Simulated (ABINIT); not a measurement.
The system is PdRh.

```
Pd Rh
1.0
     1.37921    0.79629    4.49525
    -1.37921    0.79629    4.49525
     0.00000   -1.59258    4.49525
Pd Rh
1 1
Cartesian
  0.0000 0.0000 0.0000
  0.0000 0.0000 6.7429
```

The cell comes from a database or a generator and needn't be the stable form of this composition.

| Quantity | Value |
| --- | --- |
| Program | ABINIT 10.8.3 (patched build) |
| Task | single point |
| Functional | PBE |
| Potentials or basis | JTH PAW PBE v2.0 |
| Cutoff | 599 eV |
| k mesh | 11 × 11 × 11 |
| Occupations | fermi-dirac, width 0.05 eV |
| Spin | no spin polarisation |

On this cell: pressure -2.3 GPa; largest force under 0.003 eV/Å; band gap on the k mesh none (metal or under the smearing width).

The same run follows on a disturbed copy (atoms moved at random, drawn with an rms of 0.05 Å):

```
Pd Rh
1.0
     1.37921    0.79629    4.49525
    -1.37921    0.79629    4.49525
     0.00000   -1.59258    4.49525
Pd Rh
1 1
Direct
  0.00684 0.99841 0.98994
  0.51873 0.48801 0.49523
```

What changes?

The energy (extrapolated to zero smearing) moves by +2.9 meV/atom; pressure -2.2 GPa; largest force 0.301 eV/Å; band gap on the k mesh none (metal or under the smearing width).

Forces in eV/Å, atoms in the order of the input:
```
Pd   0.088 -0.020  0.288
Rh  -0.088  0.020 -0.288
```

Stress tensor (GPa, compression positive):
```
-2.59 -0.06  0.11
-0.06 -2.62 -0.05
 0.11 -0.05 -1.31
```

Timing: of two timed runs behind this (PBE single point; inputs of 2 atoms), the shorter took 7.8 min of wall time and the longer 39 min, on one thread of Arm Neoverse V1. Launch command: `abinit run.abi > log 2>&1`. The hosts were shared with other jobs.
